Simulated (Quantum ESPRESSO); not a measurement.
# Co2Pd (P1) in Quantum ESPRESSO: single point with PBEsol

Aim: the single point of Co2Pd with PBEsol.

Program: Quantum ESPRESSO 7.5. These are calculated values, not measurements. Logs are shortened: lines on timing, memory, paths and dates and some standing lists are left out, and cuts for length are marked.

## 1. The cell of the first run

The typed cell holds 3 atoms: a = 2.638 Å, b = 2.638 Å, c = 6.319 Å, α = 90.00°, β = 90.00°, γ = 120.00°.

The cell comes from a database or a generator and needn't be the stable form of this composition.

## 2. Single point, PBEsol, collinear spin, ferromagnetic start (atoms moved at random, drawn with an rms of 0.05 Å)

pw.in reads:

```
&CONTROL
  calculation = 'scf'
  prefix = 'pwscf'
  outdir = './tmp'
  pseudo_dir = './pseudo'
  tprnfor = .true.
  tstress = .true.
  disk_io = 'nowf'
/
&SYSTEM
  ibrav = 0
  nat = 3
  ntyp = 2
  ecutwfc = 56
  ecutrho = 448
  nbnd = 37
  occupations = 'smearing'
  smearing = 'fd'
  degauss = 0.00367493
  nspin = 2
  starting_magnetization(1) = 0
  starting_magnetization(2) = 0.1176
/
&ELECTRONS
  conv_thr = 6d-10
  electron_maxstep = 120
  mixing_beta = 0.3
/
ATOMIC_SPECIES
Pd   106.4200 pd_pbesol_v1.4.uspp.F.UPF
Co    58.9332 co_pbesol_v1.2.uspp.F.UPF
CELL_PARAMETERS angstrom
   2.6379305253    0.0000000000    0.0000000000
  -1.3189652627    2.2845148484    0.0000000000
   0.0000000000    0.0000000000    6.3193440000
ATOMIC_POSITIONS crystal
Pd    -0.0248430000   -0.0045820000    0.0062320000
Co     0.6651080000    0.3304920000    0.3443880000
Co     0.3183260000    0.6764040000    0.6465590000
K_POINTS automatic
12 12 4 0 0 0
```

Potentials or basis: GBRV 1.5 PBEsol.

Run with:

```console
> OMP_NUM_THREADS=1 mpirun -n 2 pw.x -nk 2 -in pw.in > pw.out
```

pw.out:

```text
This program is part of the open-source Quantum ESPRESSO suite
     for quantum simulation of materials; please cite
[... 10 lines left out ...]
     --------------------
     sticks:   dense  smooth     PW     G-vecs:    dense   smooth      PW
     Sum         769     379    121                41157    14511    2563

     Using Slab Decomposition

     bravais-lattice index     =            0
     lattice parameter (alat)  =       4.9850  a.u.
     unit-cell volume          =     256.9957 (a.u.)^3
     number of atoms/cell      =            3
     number of atomic types    =            2
     number of electrons       =        50.00
     number of Kohn-Sham states=           37
     kinetic-energy cutoff     =      56.0000  Ry
     charge density cutoff     =     448.0000  Ry
     scf convergence threshold =      6.0E-10
     mixing beta               =       0.3000
     number of iterations used =            8  plain     mixing
     Exchange-correlation= SLA  PW   PSX  PSC
                           (   1   4  10   8   0   0   0)

     celldm(1)=   4.984966  celldm(2)=   0.000000  celldm(3)=   0.000000
     celldm(4)=   0.000000  celldm(5)=   0.000000  celldm(6)=   0.000000

     crystal axes: (cart. coord. in units of alat)
               a(1) = (   1.000000   0.000000   0.000000 )
               a(2) = (  -0.500000   0.866025   0.000000 )
               a(3) = (   0.000000   0.000000   2.395569 )

     reciprocal axes: (cart. coord. in units 2 pi/alat)
               b(1) = (  1.000000  0.577350 -0.000000 )
               b(2) = (  0.000000  1.154701  0.000000 )
               b(3) = (  0.000000 -0.000000  0.417437 )

     PseudoPot. # 1 for Pd read from file:
     pd_pbesol_v1.4.uspp.F.UPF
     Pseudo is Ultrasoft + core correction, Zval = 16.0
     Generated by new atomic code, or converted to UPF format
     Using radial grid of  887 points,  6 beta functions with:
                l(1) =   0
                l(2) =   0
                l(3) =   1
                l(4) =   1
                l(5) =   2
                l(6) =   2
     Q(r) pseudized with  8 coefficients,  rinner =    1.130   1.130   1.130
                                                       1.130   1.130

     PseudoPot. # 2 for Co read from file:
     co_pbesol_v1.2.uspp.F.UPF
     Pseudo is Ultrasoft + core correction, Zval = 17.0
     Generated by new atomic code, or converted to UPF format
     Using radial grid of  863 points,  6 beta functions with:
                l(1) =   0
                l(2) =   0
                l(3) =   1
                l(4) =   1
                l(5) =   2
                l(6) =   2
     Q(r) pseudized with  8 coefficients,  rinner =    1.200   1.200   1.200
                                                       1.200   1.200

     atomic species   valence    mass     pseudopotential
     Pd               16.00   106.42000     Pd( 1.00)
     Co               17.00    58.93320     Co( 1.00)

     Starting magnetic structure
     atomic species   magnetization
     Pd              0.000
     Co              0.118

     No symmetry found

   Cartesian axes

     site n.     atom                  positions (alat units)
         1        Pd     tau(   1) = (  -0.0225520  -0.0039681   0.0149292  )
         2        Co     tau(   2) = (   0.4998620   0.2862145   0.8250051  )
         3        Co     tau(   3) = (  -0.0198760   0.5857830   1.5488766  )

     number of k points=   292  Fermi-Dirac smearing, width (Ry)=  0.0037

     Number of k-points >= 100: set verbosity='high' to print them.

     Dense  grid:    41157 G-vectors     FFT dimensions: (  36,  36,  81)

     Smooth grid:    14511 G-vectors     FFT dimensions: (  24,  24,  60)

     Check: negative core charge=   -0.000021
     Generating pointlists ...
     new r_m :   0.4060 (alat units)  2.0237 (a.u.) for type    1
     new r_m :   0.3790 (alat units)  1.8895 (a.u.) for type    2

     Initial potential from superposition of free atoms

     starting charge      47.5000, renormalised to      50.0000

     negative rho (up, down):  3.944E-02 3.945E-02
     Starting wfcs are   38 randomized atomic wfcs

     Self-consistent Calculation

     iteration #  1     ecut=    56.00 Ry     beta= 0.30
     Davidson diagonalization with overlap
     ethr =  1.00E-02,  avg # of iterations =  5.0

     negative rho (up, down):  3.853E-02 3.858E-02

     total energy              =    -790.83030289 Ry
     estimated scf accuracy    <      17.41609116 Ry

     total magnetization       =     2.32 Bohr mag/cell
     absolute magnetization    =     2.62 Bohr mag/cell

     iteration #  2     ecut=    56.00 Ry     beta= 0.30
     Davidson diagonalization with overlap
     ethr =  1.00E-02,  avg # of iterations =  2.4

     negative rho (up, down):  3.930E-02 3.938E-02

     total energy              =    -791.77607940 Ry
     estimated scf accuracy    <      21.50672501 Ry

     total magnetization       =     2.81 Bohr mag/cell
     absolute magnetization    =     3.01 Bohr mag/cell

     iteration #  3     ecut=    56.00 Ry     beta= 0.30
     Davidson diagonalization with overlap
     ethr =  1.00E-02,  avg # of iterations =  2.0

     negative rho (up, down):  3.946E-02 3.952E-02

     total energy              =    -793.41370316 Ry
     estimated scf accuracy    <      24.21992857 Ry

     total magnetization       =     2.24 Bohr mag/cell
     absolute magnetization    =     2.33 Bohr mag/cell

     iteration #  4     ecut=    56.00 Ry     beta= 0.30
     Davidson diagonalization with overlap
     ethr =  1.00E-02,  avg # of iterations =  1.4

     negative rho (up, down):  3.938E-02 3.943E-02

     total energy              =    -793.84066968 Ry
     estimated scf accuracy    <      18.50352662 Ry

     total magnetization       =     0.77 Bohr mag/cell
     absolute magnetization    =     0.97 Bohr mag/cell

     iteration #  5     ecut=    56.00 Ry     beta= 0.30
     Davidson diagonalization with overlap
     ethr =  1.00E-02,  avg # of iterations =  1.0

     negative rho (up, down):  3.947E-02 3.951E-02

     total energy              =    -795.13659035 Ry
     estimated scf accuracy    <       1.73796012 Ry

     total magnetization       =     3.69 Bohr mag/cell
     absolute magnetization    =     3.82 Bohr mag/cell

     iteration #  6     ecut=    56.00 Ry     beta= 0.30
     Davidson diagonalization with overlap
     ethr =  3.48E-03,  avg # of iterations =  1.0

     negative rho (up, down):  3.949E-02 3.951E-02

     total energy              =    -795.14646917 Ry
     estimated scf accuracy    <       1.60498152 Ry

     total magnetization       =     3.67 Bohr mag/cell
     absolute magnetization    =     3.82 Bohr mag/cell

     iteration #  7     ecut=    56.00 Ry     beta= 0.30
     Davidson diagonalization with overlap
     ethr =  3.21E-03,  avg # of iterations =  1.0

     negative rho (up, down):  3.949E-02 3.949E-02

     total energy              =    -795.16726349 Ry
     estimated scf accuracy    <       0.21603206 Ry

     total magnetization       =     3.80 Bohr mag/cell
     absolute magnetization    =     3.96 Bohr mag/cell

     iteration #  8     ecut=    56.00 Ry     beta= 0.30
     Davidson diagonalization with overlap
     ethr =  4.32E-04,  avg # of iterations =  1.0

     negative rho (up, down):  3.951E-02 3.935E-02

     total energy              =    -795.15541154 Ry
     estimated scf accuracy    <       0.13574561 Ry

     total magnetization       =     3.80 Bohr mag/cell
     absolute magnetization    =     3.97 Bohr mag/cell

     iteration #  9     ecut=    56.00 Ry     beta= 0.30
     Davidson diagonalization with overlap
     ethr =  2.71E-04,  avg # of iterations =  1.0

     negative rho (up, down):  3.954E-02 3.932E-02

     total energy              =    -795.16540100 Ry
     estimated scf accuracy    <       0.03461869 Ry

     total magnetization       =     3.75 Bohr mag/cell
     absolute magnetization    =     4.03 Bohr mag/cell

     iteration # 10     ecut=    56.00 Ry     beta= 0.30
     Davidson diagonalization with overlap
     ethr =  6.92E-05,  avg # of iterations =  1.1

     negative rho (up, down):  3.958E-02 3.928E-02

     total energy              =    -795.16549246 Ry
     estimated scf accuracy    <       0.02339908 Ry

     total magnetization       =     3.82 Bohr mag/cell
     absolute magnetization    =     4.12 Bohr mag/cell

     iteration # 11     ecut=    56.00 Ry     beta= 0.30
     Davidson diagonalization with overlap
     ethr =  4.68E-05,  avg # of iterations =  1.1

     negative rho (up, down):  3.960E-02 3.927E-02

     total energy              =    -795.16553825 Ry
     estimated scf accuracy    <       0.00677878 Ry

     total magnetization       =     3.84 Bohr mag/cell
     absolute magnetization    =     4.18 Bohr mag/cell

     iteration # 12     ecut=    56.00 Ry     beta= 0.30
     Davidson diagonalization with overlap
     ethr =  1.36E-05,  avg # of iterations =  1.5

     negative rho (up, down):  3.962E-02 3.927E-02

     total energy              =    -795.16566052 Ry
     estimated scf accuracy    <       0.00060422 Ry

     total magnetization       =     3.85 Bohr mag/cell
     absolute magnetization    =     4.21 Bohr mag/cell

     iteration # 13     ecut=    56.00 Ry     beta= 0.30
     Davidson diagonalization with overlap
     ethr =  1.21E-06,  avg # of iterations =  2.1

     negative rho (up, down):  3.964E-02 3.926E-02

     total energy              =    -795.16566961 Ry
     estimated scf accuracy    <       0.00028374 Ry

     total magnetization       =     3.86 Bohr mag/cell
     absolute magnetization    =     4.23 Bohr mag/cell

     iteration # 14     ecut=    56.00 Ry     beta= 0.30
     Davidson diagonalization with overlap
     ethr =  5.67E-07,  avg # of iterations =  1.1

     negative rho (up, down):  3.964E-02 3.926E-02

     total energy              =    -795.16569980 Ry
     estimated scf accuracy    <       0.00011860 Ry

     total magnetization       =     3.86 Bohr mag/cell
     absolute magnetization    =     4.24 Bohr mag/cell

     iteration # 15     ecut=    56.00 Ry     beta= 0.30
     Davidson diagonalization with overlap
     ethr =  2.37E-07,  avg # of iterations =  1.0

     negative rho (up, down):  3.965E-02 3.926E-02

     total energy              =    -795.16570732 Ry
     estimated scf accuracy    <       0.00000269 Ry

     total magnetization       =     3.87 Bohr mag/cell
     absolute magnetization    =     4.24 Bohr mag/cell

     iteration # 16     ecut=    56.00 Ry     beta= 0.30
     Davidson diagonalization with overlap
     ethr =  5.38E-09,  avg # of iterations =  1.0

     negative rho (up, down):  3.965E-02 3.926E-02

     total energy              =    -795.16570767 Ry
     estimated scf accuracy    <       0.00000044 Ry

     total magnetization       =     3.87 Bohr mag/cell
     absolute magnetization    =     4.24 Bohr mag/cell

     iteration # 17     ecut=    56.00 Ry     beta= 0.30
     Davidson diagonalization with overlap
     ethr =  8.84E-10,  avg # of iterations =  1.3

     negative rho (up, down):  3.965E-02 3.926E-02

     total energy              =    -795.16570777 Ry
     estimated scf accuracy    <       0.00000009 Ry

     total magnetization       =     3.87 Bohr mag/cell
     absolute magnetization    =     4.24 Bohr mag/cell

     iteration # 18     ecut=    56.00 Ry     beta= 0.30
     Davidson diagonalization with overlap
     ethr =  1.70E-10,  avg # of iterations =  1.1

     negative rho (up, down):  3.965E-02 3.926E-02

     total energy              =    -795.16570778 Ry
     estimated scf accuracy    <       0.00000003 Ry

     total magnetization       =     3.87 Bohr mag/cell
     absolute magnetization    =     4.24 Bohr mag/cell

     iteration # 19     ecut=    56.00 Ry     beta= 0.30
     Davidson diagonalization with overlap
     ethr =  5.96E-11,  avg # of iterations =  1.2

     negative rho (up, down):  3.965E-02 3.926E-02

     total energy              =    -795.16570779 Ry
     estimated scf accuracy    <          3.1E-09 Ry

     total magnetization       =     3.87 Bohr mag/cell
     absolute magnetization    =     4.24 Bohr mag/cell

     iteration # 20     ecut=    56.00 Ry     beta= 0.30
     Davidson diagonalization with overlap
     ethr =  6.28E-12,  avg # of iterations =  1.4

     negative rho (up, down):  3.965E-02 3.926E-02

     total energy              =    -795.16570779 Ry
     estimated scf accuracy    <          1.0E-09 Ry

     total magnetization       =     3.87 Bohr mag/cell
     absolute magnetization    =     4.24 Bohr mag/cell

     iteration # 21     ecut=    56.00 Ry     beta= 0.30
     Davidson diagonalization with overlap
     ethr =  1.99E-12,  avg # of iterations =  1.0

     negative rho (up, down):  3.965E-02 3.926E-02

     Magnetic moment per site  (integrated on atomic sphere of radius R)
     atom   1 (R=0.406)  charge= 14.1022  magn=  0.2507
     atom   2 (R=0.379)  charge= 15.3587  magn=  1.8864
     atom   3 (R=0.379)  charge= 15.3341  magn=  1.8937

     End of self-consistent calculation

     Number of k-points >= 100: set verbosity='high' to print the bands.

     the Fermi energy is    17.7162 ev

!    total energy              =    -795.16570779 Ry
     estimated scf accuracy    <          1.6E-10 Ry
     smearing contrib. (-TS)   =      -0.00155426 Ry
     internal energy E=F+TS    =    -795.16415353 Ry

     The total energy is F=E-TS. E is the sum of the following terms:
     one-electron contribution =    -382.78750775 Ry
     hartree contribution      =     225.13408087 Ry
     xc contribution           =     -95.76864683 Ry
     ewald contribution        =    -541.74207982 Ry

     total magnetization       =     3.87 Bohr mag/cell
     absolute magnetization    =     4.24 Bohr mag/cell

     convergence has been achieved in  21 iterations

     negative rho (up, down):  3.965E-02 3.926E-02

     Forces acting on atoms (cartesian axes, Ry/au):

     atom    1 type  1   force =     0.00263406    0.00087494   -0.02100246
     atom    2 type  2   force =    -0.00559645    0.00171357    0.01700259
     atom    3 type  2   force =     0.00296239   -0.00258852    0.00399987

     Total force =     0.028348     Total SCF correction =     0.000045

     Computing stress (Cartesian axis) and pressure

     negative rho (up, down):  3.965E-02 3.926E-02
          total   stress  (Ry/bohr**3)                   (kbar)     P=      -96.46
  -0.00067010  -0.00000281   0.00000559          -98.58       -0.41        0.82
  -0.00000281  -0.00066271  -0.00000938           -0.41      -97.49       -1.38
   0.00000559  -0.00000938  -0.00063434            0.82       -1.38      -93.31

=------------------------------------------------------------------------------=
   JOB DONE.
=------------------------------------------------------------------------------=
```

It took 9.4 min on 2 MPI ranks of Intel Xeon Platinum 8259CL at 2.50GHz (Skylake/Cascade Lake), shared host; peak memory 0.86 GiB.

What came out:

* Free energy: -10818.7806 eV
* Pressure: -9.6 GPa
* Largest force: 0.545 eV/Å
* Band gap on the k mesh: none (metal or under the smearing width)
* Net moment: 3.87 μB per cell
* Absolute moment: 4.24 μB per cell
* Site moments: Pd +0.25; Co +1.89 μB
* Valence electrons inside the program's atomic spheres: Pd 14.10; Co 15.36, 15.33

Forces in eV/Å, atoms in the order of the input:
```
Pd   0.068  0.022 -0.540
Co  -0.144  0.044  0.437
Co   0.076 -0.067  0.103
```
